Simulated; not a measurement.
A run of the program is set up as follows.

input.yaml

```yaml
crystal:
  lattice:
    - [-1.9206, 1.9206, 4.2701]
    - [1.9206, -1.9206, 4.2701]
    - [1.9206, 1.9206, -4.2701]
  atoms:
    - { symbol: Ta, position: [0.5, 0.5, 0.0] }
    - { symbol: Al, position: [0.25, 0.75, 0.5] }
    - { symbol: Al, position: [0.75, 0.25, 0.5] }
    - { symbol: Al, position: [0.0, 0.0, 0.0] }
kpoints:
  mp_grid: { grid: [10, 10, 10] }
scf:
  occupations: { method: fermi_dirac, width: 0.05 }
hamiltonian:
  xc: pbesol
  pseudopotentials: { kind: all_electron, lapw: { basis_error: 0.002 } }
output:
  forces: true
  stress: true
relax:
  f_tol: 0.005
  max_steps: 60
  cell: { p_target: 5 }
```

Potentials or basis: all-electron LAPW, scalar-relativistic.

Launch:

```bash
$ dft run input.yaml --threads 2 --pin off --max-ram 8192MiB --backend cpu --events-out ev --progress --plain --runs-dir out
```

Problem. What does it give for the relaxed volume?

Solution. 15.05 Å³/atom.

Problem. Estimate the relaxed cell.

Solution. a = 4.981 Å, b = 4.981 Å, c = 4.981 Å, α = 135.33°, β = 135.33°, γ = 65.01°.

Problem. Estimate the space group after relaxing (to 0.05 Å).

Solution. I4/mmm (No. 139).

Step by step:
| step | energy change (eV) | largest force (eV/Å) | volume (Å³) |
| --- | --- | --- | --- |
| 1 | 0.0000 | 0.0000 | 63.00 |
| 2 | 0.0231 | 0.0000 | 60.36 |
| 3 | 0.0283 | 0.0000 | 60.19 |
| 4 | 0.0279 | 0.0000 | 60.20 |
| 5 | 0.0279 | 0.0000 | 60.20 |

Spin-orbit coupling is left out, which matters for the levels of Ta.

Time and hardware: the PBEsol cell relaxation behind this (4 atoms in its input) took 77 s of wall time on 2 threads of Arm Neoverse V2, with a peak memory of 0.63 GiB. The host was shared, so the time is rough. The program was a development build.
